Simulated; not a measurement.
# O-17 NMR of the central transition in AlPO₄

Cell: a computed structure from the Materials Project (it need not be an observed phase), taken as it stands.

Space group P3_121 (No. 152); a = 4.9422, c = 10.9555 Å, γ = 120.00°.

| site | Wyckoff | site symmetry | x | y | z |
| --- | --- | --- | --- | --- | --- |
| Al | 3a | .2. | 0.4656 | 0.0000 | 0.3333 |
| P | 3b | .2. | 0.4657 | 0.0000 | 0.8333 |
| O7 | 6c | 1 | 0.2590 | 0.4151 | 0.1168 |
| O13 | 6c | 1 | 0.4163 | 0.2936 | 0.3973 |

One atom of each set is listed.

All values are calculated (DFT, r2SCAN, plane waves and PAW, scalar-relativistic, 500 eV cutoff, Γ-centred 5×5×2 k-points, Fermi–Dirac smearing 0.02 eV), not measured.

O-17 has I = 5/2 and Q = -25.58 mb (Pyykkö 2018); at 9.4 T its Larmor frequency is ν₀ = 54.3 MHz. Only the quadrupole interaction is simulated: positions count from each site's isotropic chemical shift, and J coupling is left out, as are shift anisotropy and dipolar coupling, which fast spinning averages.

Problem. Give C_Q, η, the quadrupolar product P_Q = |C_Q|(1 + η²/3)^½, the second-order isotropic shift and the breadth of the pattern (fast magic-angle spinning) for each O site.

Solution. 

```
site                                first shell  C_Q (MHz)     η  P_Q (MHz)  δ_QIS (ppm)  breadth (kHz)
  O7  1 P at 1.52 Å, 1 Al at 1.74 Å, angle 142°      -6.37  0.12       6.38        -82.9           9.98
 O13  1 P at 1.53 Å, 1 Al at 1.73 Å, angle 142°      -6.41  0.17       6.44        -84.5           10.3
```

δ_QIS = −(ν_Q²/30ν₀²)[I(I+1) − 3/4](1 + η²/3) × 10⁶ ppm with ν_Q = 3|C_Q|/[2I(2I−1)]; it falls as 1/B₀² in ppm, and the breadth as 1/B₀ in kHz.

At O7 and O13 V_zz points along the shorter of its two bonds, to P (within 9°) in each case.

Run time: a run of the calculation behind this (18 atoms in its input) needed 46 s (wall time) on one thread of Arm Neoverse V2. Launch command: `dft run input.yaml --threads 1 --pin off --max-ram 2560MiB --backend cpu --events-out ev --progress --plain --runs-dir out`. The host was shared with other jobs. The program was a development build.
